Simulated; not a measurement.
# ZrH2: further runs on the relaxed cell

An exercise on one series of results from a longer session: the logs are not shown, and one member is left open.

The COD entry's cell or inner coordinates are ideal or old and differ from later refinements, so a difference from it is no clean test against experiment.

Program: an electronic-structure code. Level of theory: DFT PBE, scalar-relativistic, plane waves, PAW. These are calculated values, not measurements.

1 further run of the same task is left out (set aside as unsound or not needed).

## The starting structure

Symmetry: I4/mmm, No. 139, tetragonal system. The conventional cell has a = 3.535 Å, b = 3.535 Å, c = 4.417 Å, α = 90.00°, β = 90.00°, γ = 90.00°. Zr (site symmetry 4/mmm) has 8 H at 2.08 Å as nearest neighbours. Around H (site symmetry -4m2) lie 4 Zr at 2.08 Å.

As a file:

```xyz
3
Lattice="-1.7674 1.7674 2.2085 1.7674 -1.7674 2.2085 1.7674 1.7674 -2.2085" Properties=species:S:1:pos:R:3 pbc="T T T"
Zr    0.0000    0.0000    0.0000
H     0.0000    1.7674    1.1043
H     1.7674    0.0000    1.1043
```

It is the result of an earlier relaxation at this level (volume 9.20 Å³/atom; gap on the mesh: none (metal)).

The first run:

File input.yaml:

```yaml
crystal:
  lattice:
    - [-1.7674067664, 1.7674067664, 2.2085145817]
    - [1.7674067664, -1.7674067664, 2.2085145817]
    - [1.7674067664, 1.7674067664, -2.2085145817]
  atoms:
    - { symbol: Zr, position: [0.0, 0.0, 0.0] }
    - { symbol: H, position: [0.75, 0.25, 0.5] }
    - { symbol: H, position: [0.25, 0.75, 0.5] }
basis:
  ecutwfc: 420
kpoints:
  mp_grid: { grid: [16, 16, 16] }
  band_path:
    path:
      - [[0.0, 0.0, 0.0], [0.0, 0.0, 0.5], [0.25, 0.25, 0.25], [0.0, 0.5, 0.0], [0.0, 0.0, 0.0], [0.5, 0.5, -0.5], [0.4101078, 0.5898922, -0.4101078]]
      - [[-0.4101078, 0.4101078, 0.4101078], [0.0, 0.0, 0.0]]
      - [[0.0, 0.0, 0.5], [-0.3202156, 0.3202156, 0.5]]
      - [[0.5, 0.5, -0.3202156], [0.5, 0.5, -0.5]]
    npoints: 14
hamiltonian:
  xc: pbe
scf:
  occupations: { method: gaussian, width: 0.1 }
output:
  forces: true
  stress: true
  eigenvalues: true
  populations: true
  dos: { projected: true, de: 0.02, nscf_kmesh: { grid: [24, 24, 24] } }
  bader: true
```

Among the steps run: Bands, states and charges; The same geometry with r2SCAN; The same geometry with PBE with spin-orbit coupling; The same geometry with PBEsol.

One table of the session follows, with a row left open; its other results are not shown here.

| level | pressure (GPa) |
| --- | --- |
| PBE | 0.0 |
| r2SCAN | -0.7 |
| PBE with spin-orbit coupling | 0.0 |
| PBEsol | ? |

Estimate the missing values for PBEsol.

The run gave: pressure (GPa): -3.9. In the column «pressure (GPa)» it is the lowest.

All at the geometry relaxed with the first.

Wall times with 3 atoms in the input, where recorded: PBE+D3(BJ) cell relaxation, 25 s; PBE cell relaxation, 25 s; LDA cell relaxation, 30 s; PBEsol single point, 31 s; PBE single point, 33 s; PBE single point with spin-orbit coupling, 44 s; r2SCAN single point, 47 s. They ran on one thread (processor not recorded). The times give a sense of scale, and aren't a controlled comparison. The program was a development build.
